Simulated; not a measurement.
The system is ScCl.

```
CELL_PARAMETERS angstrom
1.73650 1.00257 8.90333
-1.73650 1.00257 8.90333
0.00000 -2.00514 8.90333
ATOMIC_POSITIONS crystal
Sc 0.78630 0.78630 0.78630
Sc 0.21370 0.21370 0.21370
Cl 0.60860 0.60860 0.60860
Cl 0.39140 0.39140 0.39140
```

```yaml
Program: an electronic-structure code
Task: relaxation of cell and atoms
Functional: PBE
Potentials_or_basis: built-in PAW
Cutoff: "420 eV (not typed: the program's choice for these potentials)"
k_mesh: 9 × 9 × 9
Occupations: fermi-dirac, width 0.05 eV
Spin: no spin polarisation
```

At the start: volume 23.25 Å³/atom.

Q: Where does the relaxation end?

A: It ends after 8 steps and the volume is 26.03 Å³/atom (+11.9 %); space group R-3m (No. 166, to 0.05 Å).

Step by step:
```
step  energy change (eV)  largest force (eV/Å)  volume (Å³)
   1              0.0000                0.2624        93.00
   2             -0.0348                0.0198        98.13
   3             -0.0392                0.0200        99.47
   4             -0.0431                0.0427       101.50
   5             -0.0441                0.0269       103.05
   6             -0.0443                0.0019       103.80
   7             -0.0443                0.0014       104.10
   8             -0.0453                0.0012       104.10
```

Final structure:
```
Sc Cl
1.0
     1.76030    1.01631    9.69820
    -1.76030    1.01631    9.69820
     0.00000   -2.03262    9.69820
Sc Cl
2 2
Direct
  0.78956 0.78956 0.78956
  0.21044 0.21044 0.21044
  0.59887 0.59887 0.59887
  0.40113 0.40113 0.40113
```

Caveat: the plane-wave basis is chosen anew once the cell has moved, so the energies of steps on either side of that aren't comparable.

Cost: the PBE cell relaxation behind this (4 atoms in its input) took 54 s of wall time on 2 threads of Arm Neoverse V2, with a peak memory of 0.47 GiB. The command was `dft run input.yaml --threads 2 --pin off --max-ram 5632MiB --backend cpu --events-out ev --progress --plain --runs-dir out`. The host was shared with other jobs. The program was a development build.
